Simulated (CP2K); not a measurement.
The system is GeSe.

```
Se Ge
1.0
    10.79000    0.00000    0.00000
     0.00000    3.82000    0.00000
     0.00000    0.00000    4.38000
Se Ge
4 4
Direct
  0.14800 0.25000 0.50300
  0.64800 0.25000 0.99700
  0.35200 0.75000 0.00300
  0.85200 0.75000 0.49700
  0.87900 0.25000 0.10600
  0.37900 0.25000 0.39400
  0.62100 0.75000 0.60600
  0.12100 0.75000 0.89400
```

Base run:

```yaml
Program: CP2K 2026.2
Functional: RPBE
Dispersion: D3
Potentials_or_basis: POTENTIAL_UZH Se GTH-PBE-q6, Ge GTH-PBE-q4; DZVP-MOLOPT-PBE-GTH basis
Density_cutoff: 6123 eV
k_mesh: 2 × 5 × 5
Occupations: fermi-dirac, width 0.05 eV
Spin: no spin polarisation
```

Its results: band gap on the k mesh 0.77 eV, direct; pressure 5.9 GPa; largest force 0.272 eV/Å.

Task: After a change of settings the same cell gave: band gap on the k mesh 0.77 eV, direct; pressure 2.2 GPa; largest force 0.204 eV/Å. Which change was it?
A. dispersion from D3 to D3(BJ)+ATM
B. dispersion from D3 to none
C. dispersion from D3 to D4

Result: A.

Caveats: the potentials were made for another functional, which shifts forces and pressure; an odd mesh through Γ misses points on the zone boundary, where band edges often lie; the basis of atomic orbitals isn't converged, which shifts pressures, moduli and gaps.

Timing: 5 timed runs behind this (inputs of 8 atoms) needed 17 to 38 s of wall time each (median 17 s), on one thread of Arm Neoverse V2. Among them: RPBE single point, 17 s; RPBE+D3(BJ) single point, 17 s; RPBE+D3 single point, 17 s; RPBE+D4 single point, 17 s. The times give a sense of scale, and aren't a controlled comparison. The hosts were shared with other jobs.
